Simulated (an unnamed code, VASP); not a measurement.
**One calculation of H4C, two programs**

```
CELL_PARAMETERS angstrom
-2.31158 2.31158 2.31158
2.31158 -2.31158 2.31158
2.31158 2.31158 -2.31158
ATOMIC_POSITIONS crystal
H 0.00000 0.00000 0.72654
H 0.72654 0.00000 0.00000
H 0.00000 0.72654 0.00000
H 0.27346 0.27346 0.27346
C 0.00000 0.00000 0.00000
```

Alike in both runs: functional PBE; dispersion D3(BJ); k mesh 8 × 8 × 8; occupations gaussian, width 0.02 eV; no spin polarisation.

The unnamed code relaxed the structure, and its values are those at the end. VASP's run is a single point on that final structure, the one shown.

```csv
,VASP,unnamed code
version,VASP 6.6.1,unnamed code
potentials or method,"VASP PAW PBE potentials, release 64 (H, C)","scalar-relativistic, plane waves, PAW"
plane-wave cutoff (eV),520,420
valence electrons in the cell,8,8
```

```csv
,VASP,unnamed code,unnamed code less VASP
gap on the k mesh at the Fermi level (eV),7.82,7.82,+0.001
least direct gap on the mesh (eV),7.82,7.82,+0.001
pressure (GPa),-0.1,0.0,+0.11
rms of the force components (eV/Å),0.015,0.004,-0.0116
```

A k mesh can miss the band edges. Expect the measured gap to be larger: semilocal functionals such as PBE lack the derivative discontinuity.

Cost of the runs:

|  | unnamed code | VASP |
| --- | --- | --- |
| wall time | 3.2 s | not given |
| run on | 1 thread | 1 core |
| processor | Arm Neoverse V2 | AMD EPYC 7R43 (Zen 3) |
| launch command | `dft run input.yaml --threads 1 --pin off --max-ram 2048MiB --backend cpu --events-out ev --progress --plain --runs-dir out` | `mpirun -np 1 vasp_std > vasp.out` |

Each time is that of a single run on a host shared with other jobs, which can slow it. The unnamed code's time covers its whole relaxation, of 2 steps. The unnamed code was a development build. These times show the scale of the cost.
